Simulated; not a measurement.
**ZnCr2Se4 (Fd-3m): magnetic orders compared**

The task here is to estimate one member of a computed series from the others.

Program: an electronic-structure code. Level of theory: DFT PBE, scalar-relativistic, plane waves, PAW. These are calculated values, not measurements.

### The system as given

It takes space group Fd-3m (No. 227, cubic). The conventional cell has a = 10.588 Å, b = 10.588 Å, c = 10.588 Å, α = 90.00°, β = 90.00°, γ = 90.00°. Around Zn (site symmetry -43m) lie 4 Se at 2.49 Å. Around Cr (site symmetry -3m) lie 6 Se at 2.54 Å. Around Se (site symmetry 3m) lie 1 Zn at 2.49 Å and 3 Cr at 2.54 Å.

Structure file:

```cif
data_structure
_symmetry_space_group_name_H-M 'Fd-3m:1'
_symmetry_Int_Tables_number 227
_cell_length_a 10.5876
_cell_length_b 10.5876
_cell_length_c 10.5876
_cell_angle_alpha 90.000
_cell_angle_beta 90.000
_cell_angle_gamma 90.000
_cell_volume 1186.83
loop_
_atom_site_label
_atom_site_type_symbol
_atom_site_symmetry_multiplicity
_atom_site_Wyckoff_symbol
_atom_site_fract_x
_atom_site_fract_y
_atom_site_fract_z
_atom_site_occupancy
Zn1 Zn 8 b 0.00000 0.00000 0.50000 1
Cr1 Cr 16 c 0.12500 0.12500 0.12500 1
Se1 Se 32 e 0.38551 0.88551 0.38551 1
```

An earlier run at PBE left this cell at 21.193 Å³/atom and 0.03 GPa (4×4×4 mesh).

Set-up of the first run:

Contents of input.yaml:

```yaml
crystal:
  lattice:
    - [0.0, 5.2937873213, 5.2937873213]
    - [5.2937873213, 0.0, 5.2937873213]
    - [5.2937873213, 5.2937873213, 0.0]
  atoms:
    - { symbol: Zn, position: [0.0, 0.0, 0.0] }
    - { symbol: Zn, position: [0.25, 0.25, 0.25] }
    - { symbol: Cr, position: [0.625, 0.625, 0.625], spin: 3.0 }
    - { symbol: Cr, position: [0.125, 0.625, 0.625], spin: 3.0 }
    - { symbol: Cr, position: [0.625, 0.625, 0.125], spin: 3.0 }
    - { symbol: Cr, position: [0.625, 0.125, 0.625], spin: -3.0 }
    - { symbol: Se, position: [0.3855146133, 0.3855146133, 0.3855146133] }
    - { symbol: Se, position: [0.40654384, 0.8644853867, 0.8644853867] }
    - { symbol: Se, position: [0.3855146133, 0.3855146133, 0.84345616] }
    - { symbol: Se, position: [0.8644853867, 0.40654384, 0.8644853867] }
    - { symbol: Se, position: [0.84345616, 0.3855146133, 0.3855146133] }
    - { symbol: Se, position: [0.8644853867, 0.8644853867, 0.8644853867] }
    - { symbol: Se, position: [0.3855146133, 0.84345616, 0.3855146133] }
    - { symbol: Se, position: [0.8644853867, 0.8644853867, 0.40654384] }
basis:
  ecutwfc: 420
  ecutrho_ratio: 4
kpoints:
  mp_grid: { grid: [4, 4, 4] }
hamiltonian:
  xc: pbe
scf:
  occupations: { method: gaussian, width: 0.05 }
  lower_state_search: "off"
output:
  forces: true
  stress: true
  eigenvalues: true
  populations: true
magnetization:
  spin_polarized: true
```

Command:

```
$ dft run input.yaml --threads 8 --pin off --max-ram 22528MiB --backend cpu --events-out ev --progress --plain --runs-dir out
```

Steps of the session up to this table: Ferrimagnetic, in the cell as typed; Antiferromagnetic, in the cell as typed; No spin polarisation.

One table of the session follows, with a row left open; its other results are not shown here.

| order | above the lowest (meV/atom) | largest moment (μB) | pressure (GPa) | gap on the mesh (eV) |
| --- | --- | --- | --- | --- |
| ferromagnetic | ? | ? | ? | ? |
| ferrimagnetic, in the cell as typed | 8.1 | 2.78 | -0.1 | 0.59 |
| antiferromagnetic, in the cell as typed | 10.8 | 2.73 | -0.1 | 0.77 |
| no spin polarisation | 407.5 | 0.00 | -5.0 | 0.00 |

Estimate the missing values for ferromagnetic.

The run gave: above the lowest (meV/atom): 0.0; largest moment (μB): 2.82; pressure (GPa): 0.0; gap on the mesh (eV): 0.11. In the column «above the lowest (meV/atom)» it is the lowest.

The first row is the run of the earlier session that started with parallel moments (-4564.9976 eV/atom).

Caveats from the session: Only these orders were tried, at zero temperature; the one found in experiment may not be among them.

Wall time of the runs with 14 atoms in the input, where recorded: PBE single point (3 runs), 3.4 to 23 s each; PBE cell relaxation (2 runs), 43 to 77 s each. They ran on 8 threads of Arm Neoverse V1. This isn't a like-for-like benchmark. The hosts were shared with other jobs. The program was a development build.
